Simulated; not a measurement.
# LaHg: how the settings move a single-point run

How sensitive is a single-point run of LaHg to its settings? A reference run comes first, then one run with altered input.

Computed with an electronic-structure code (reference: DFT, PBE, all-electron LAPW, scalar-relativistic, unless a step's input says otherwise).

## Step 1: The structure to begin with

Symmetry: Pm-3m, No. 221, cubic system. Conventional cell: a = 3.837 Å, b = 3.837 Å, c = 3.837 Å, α = 90.00°, β = 90.00°, γ = 90.00°. La (site symmetry m-3m) has 8 Hg at 3.32 Å in its first shell of neighbours. Hg (site symmetry m-3m) is surrounded by 8 La at 3.32 Å.

Structure file:

```cif
data_structure
_symmetry_space_group_name_H-M 'P 1'
_symmetry_Int_Tables_number 1
_cell_length_a 3.8370
_cell_length_b 3.8370
_cell_length_c 3.8370
_cell_angle_alpha 90.000
_cell_angle_beta 90.000
_cell_angle_gamma 90.000
_cell_volume 56.49
loop_
_atom_site_label
_atom_site_type_symbol
_atom_site_fract_x
_atom_site_fract_y
_atom_site_fract_z
_atom_site_occupancy
La1 La 0.50000 0.50000 0.50000 1
Hg1 Hg 0.00000 0.00000 0.00000 1
```

## Step 2: The reference run

Input file input.yaml:

```yaml
crystal:
  lattice:
    - [3.837, 0.0, 0.0]
    - [0.0, 3.837, 0.0]
    - [0.0, 0.0, 3.837]
  atoms:
    - { symbol: La, position: [0.5, 0.5, 0.5] }
    - { symbol: Hg, position: [0.0, 0.0, 0.0] }
kpoints:
  mp_grid: { grid: [11, 11, 11] }
scf:
  occupations: { method: gaussian, width: 0.2 }
hamiltonian:
  xc: pbe
  pseudopotentials: { kind: all_electron, lapw: { basis_error: 0.001 } }
output:
  forces: true
  stress: true
  eigenvalues: true
```

Started as:

```bash
> dft run input.yaml --threads 1 --pin off --max-ram 2048MiB --backend cpu --events-out ev --progress --plain --runs-dir out
```

Excerpt of the output:

```text
[...]
Basis set: ecut = 162.83316303358484 eV, 251 PW (Γ), exchange–correlation at level 2
[...]
k-points: 56 of 1331
[...]
SCF iter   1: F=—  HF=-764939.565200 eV  |F-HF|=—  |Δ(HF+E_count)|=         —  Δρ=1.43e-2  dr2=2.67e-1  ethr=4.24e-4  ⟨swp⟩=2.2  Hψ=13200  notcnv=0
preconditioner: auto → Kerker (q_TF=auto, 2.778 Å⁻¹)  [metal: Δε(μ)=0.012 eV  Ē_g=9.245 eV  σ=0.200 eV  W_gap=0.04  n_scr=18 (ndim 8)  ℏωp=22.6 eV  f_vac=0.000  D(μ)=2.73/eV (n_scr^D=26)]
[...]
SCF iter   2: F=—  HF=-764939.146591 eV  |F-HF|=—  |Δ(HF+E_count)|=   4.19e-1  Δρ=3.93e-3  dr2=1.50e-2  ethr=2.38e-5  ⟨swp⟩=2.0  Hψ=11737  notcnv=0
[...]
SCF iter  10: F=—  HF=-764939.054109 eV  |F-HF|=—  |Δ(HF+E_count)|=   9.45e-8  Δρ=8.20e-6  dr2=1.20e-7  ethr=1.04e-10  ⟨swp⟩=3.0  Hψ=7108  notcnv=0
SCF iter  11: F=-764939.054109 eV  HF=-764939.054109 eV  |F-HF|=8.81e-8  |Δ(HF+E_count)|=   2.34e-8  Δρ=4.02e-6  dr2=2.66e-8  ethr=1.04e-10  ⟨swp⟩=2.0  Hψ=6727  notcnv=0
[...]
SCF converged after 11 iterations
Free energy (F): -764939.054109 eV
[...]
E sigma→0 (E₀):  -764939.025884 eV
[...]
Fermi energy:    17.257986 eV
[...]
  P = ⅓ Tr σ = 3.5366 GPa (35.366 kbar)
[...]
```

Wall time 23 s (1 thread of Arm Neoverse V1, shared host); peak memory 0.37 GiB.

## Step 3: Variant: mixing.algorithm msr1, mixing.beta 0.9, mixing.ndim 16

Changes to input.yaml since step 2:

```diff
@@ -12,2 +12,3 @@
   occupations: { method: gaussian, width: 0.2 }
+  mixing: { algorithm: msr1, beta: 0.9, ndim: 16 }
 hamiltonian:
```

Started as:

```bash
> dft run input.yaml --threads 1 --pin off --max-ram 2048MiB --backend cpu --events-out ev --progress --plain --runs-dir out
```

Output, cut to the lines that bear on the results:

```text
LAPW: plane waves up to 6.537 Å⁻¹, error target 1.0e-3 eV per atom; small_component_spin mean_spin; La in spheres of 1.598 Å, 29 of its electrons in bands, Dirac shells []; Hg in spheres of 1.725 Å, 34 of its electrons in bands, Dirac shells []
[...]
Pseudopotentials: kind: all_electron
Pseudopotential: La, LAPW, valence charge 29, Koelling and Harmon's equation, gaussian nucleus
Pseudopotential: Hg, LAPW, valence charge 34, Koelling and Harmon's equation, gaussian nucleus
Functional definition: PBE
[...]
Crystal: 2 atoms, lattice volume = 56.490 Å³
Basis set: ecut = 162.83316303358484 eV, 251 PW (Γ), exchange–correlation at level 2
Bands: 38, of which v1, the nominal top of the filled ones, is band 32 counted from 1 (31 counted from 0)
Symmetry: 48 space group operations
Space group: Pm-3m (ITA 221), of the structure as read, at distance tolerance 3.8e-5 Å
k-points: 56 of 1331
[...]
SCF iter   1: F=—  HF=-764939.565200 eV  |F-HF|=—  |Δ(HF+E_count)|=         —  Δρ=1.43e-2  dr2=2.67e-1  ethr=4.24e-4  ⟨swp⟩=2.2  Hψ=13200  notcnv=0
[...]
SCF iter  11: F=-764939.054109 eV  HF=-764939.054109 eV  |F-HF|=4.42e-9  |Δ(HF+E_count)|=   3.81e-8  Δρ=2.79e-6  dr2=6.46e-9  ethr=3.73e-11  ⟨swp⟩=2.7  Hψ=6820  notcnv=0
[...]
SCF converged after 11 iterations
Free energy (F): -764939.054109 eV
[...]
E sigma→0 (E₀):  -764939.025884 eV
Entropy (-TS):   -0.056450 eV (-28.225 meV/atom)
Fermi energy:    17.258004 eV
[...]
--- Forces (eV/Å), atoms counted from 1 ---
  atom   1  La     0.00000000    -0.00000000    -0.00000000
  atom   2  Hg    -0.00000000     0.00000000     0.00000000
[...]
--- Stress (GPa, compression-positive) ---
        3.537131       0.000000       0.000000
        0.000000       3.537131       0.000000
        0.000000       0.000000       3.537131
  P = ⅓ Tr σ = 3.5371 GPa (35.371 kbar)
--- Band table (eV; the first three rows and the last of 56) ---
[...]
```

Run time: 24 s. Hardware: 1 thread of Arm Neoverse V1, shared host; peak memory 0.38 GiB.

Energy and cycle count are those of the reference, so the change (mixing) left the result and the number of cycles as they were.

## Step 4: All runs together

| run | ending | energy change | pressure (GPa) | gap (eV) | force (eV/Å) | cycles | time |
| --- | --- | --- | --- | --- | --- | --- | --- |
| reference | converged | 0 | 3.5 | 0.00 | 0.00 | 11 | 23 s |
| 1: mixing.algorithm msr1, mixing.beta 0.9, mixing.ndim 16 | converged | 0.0 meV/atom | 3.5 | 0.00 | 0.00 | 11 | 24 s |

Residual by cycle in the longest SCF loop of each run; runs are numbered as in the table. The quantity is the density residual dr2, in eV.

```
cycle  reference    run 1
    1      0.267    0.267
    2      0.015    0.284
    3     0.0051   0.0317
    4      0.002  0.00155
    5     5.8e-4   5.9e-4
    6     7.9e-5   6.7e-5
    7     2.7e-5   9.4e-6
    8     5.7e-6   7.8e-6
    9     6.5e-8   8.3e-7
   10     1.2e-7   2.3e-8
   11     2.7e-8   6.5e-9
```

What this shows: Energy and cycle count are those of the reference, so the change (mixing) left the result and the number of cycles as they were.
